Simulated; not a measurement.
Geometry optimisation: input, command and trajectory.

```yaml
crystal:
  lattice:
    - [5.171713289, -1.8458675937, 0.0090838442]
    - [5.171713289, 1.8458675937, 0.0090838442]
    - [-4.2710103115, 0.0, 7.2188399383]
  atoms:
    - { symbol: Ta, position: [0.8494149591, 0.8494149591, 0.811208322] }
    - { symbol: Ta, position: [0.1505850409, 0.1505850409, 0.188791678] }
    - { symbol: Sb, position: [0.5950681426, 0.5950681426, 0.8878530306] }
    - { symbol: Sb, position: [0.4049318574, 0.4049318574, 0.1121469694] }
    - { symbol: Sb, position: [0.148262862, 0.148262862, 0.5346293006] }
    - { symbol: Sb, position: [0.851737138, 0.851737138, 0.4653706994] }
basis:
  ecutwfc: 420
kpoints:
  mp_grid: { grid: [10, 10, 6] }
hamiltonian:
  xc: pbe
scf:
  occupations: { method: gaussian, width: 0.1 }
output:
  forces: true
  stress: true
  eigenvalues: true
relax:
  adjacent_minimum: "off"
  f_tol: 0.01
  max_steps: 60
  cell: { stress_tol: 0.1 }
```

```bash
dft run input.yaml --threads 1 --pin off --max-ram 2560MiB --backend cpu --events-out ev --progress --plain --runs-dir out
```

Computed with an electronic-structure code, DFT PBE, scalar-relativistic, plane waves, PAW.

Of 4 frames 3 are shown, positions in Å and forces in eV/Å; the SCF threshold varies from step to step. Steps run on the plane waves of an earlier cell, with a Pulay correction in the pressure. The basis is chosen afresh for the last frame, the zero of the energies, and at times for earlier ones too; energy and pressure step there, also at an unchanged geometry. The mark taken_back stands on steps that the optimiser undid.

```xyz
6
Lattice="5.1717 -1.8459 0.0091 5.1717 1.8459 0.0091 -4.2710 0.0000 7.2188" Properties=species:S:1:pos:R:3:forces:R:3 pbc="T T T" step=1 free_energy_over_end_meV_per_atom=0.04 pressure_GPa=0.10
Ta    5.3212    0.0000    5.8714   -0.0104    0.0000    0.0445
Ta    0.7512    0.0000    1.3656    0.0104    0.0000   -0.0445
Sb    2.3630    0.0000    6.4201   -0.0081    0.0000    0.0016
Sb    3.7094    0.0000    0.8169    0.0081    0.0000   -0.0016
Sb   -0.7499    0.0000    3.8621   -0.0083    0.0000    0.0011
Sb    6.8223    0.0000    3.3749    0.0083    0.0000   -0.0011
6
Lattice="5.1804 -1.8470 0.0159 5.1804 1.8470 0.0159 -4.2687 0.0000 7.2129" Properties=species:S:1:pos:R:3:forces:R:3 pbc="T T T" step=2 free_energy_over_end_meV_per_atom=0.20 pressure_GPa=-0.16 taken_back
Ta    5.3339    0.0000    5.8878    0.0274    0.0000   -0.1071
Ta    0.7582    0.0000    1.3569   -0.0274    0.0000    0.1071
Sb    2.3723    0.0000    6.4187    0.0172    0.0000   -0.0032
Sb    3.7198    0.0000    0.8260   -0.0172    0.0000    0.0032
Sb   -0.7467    0.0000    3.8634    0.0327    0.0000   -0.0052
Sb    6.8388    0.0000    3.3813   -0.0327    0.0000    0.0052
6
Lattice="5.1747 -1.8464 0.0117 5.1747 1.8464 0.0117 -4.2699 0.0000 7.2172" Properties=species:S:1:pos:R:3:forces:R:3 pbc="T T T" step=4 free_energy_over_end_meV_per_atom=0.00 pressure_GPa=0.00
Ta    5.3261    0.0000    5.8773    0.0007    0.0000    0.0000
Ta    0.7534    0.0000    1.3632   -0.0007    0.0000    0.0000
Sb    2.3666    0.0000    6.4206    0.0005    0.0000    0.0000
Sb    3.7130    0.0000    0.8200   -0.0005    0.0000    0.0000
Sb   -0.7484    0.0000    3.8629    0.0009    0.0000   -0.0007
Sb    6.8279    0.0000    3.3777   -0.0009    0.0000    0.0007
```

The run took 3.7 min on 1 thread of Intel(R) Xeon(R) Platinum 8375C CPU @ 2.90GHz (Ice Lake), with other jobs on the host, peak memory 1.1 GiB.

Spin–orbit coupling is left out, which can shift energies with elements as heavy as these.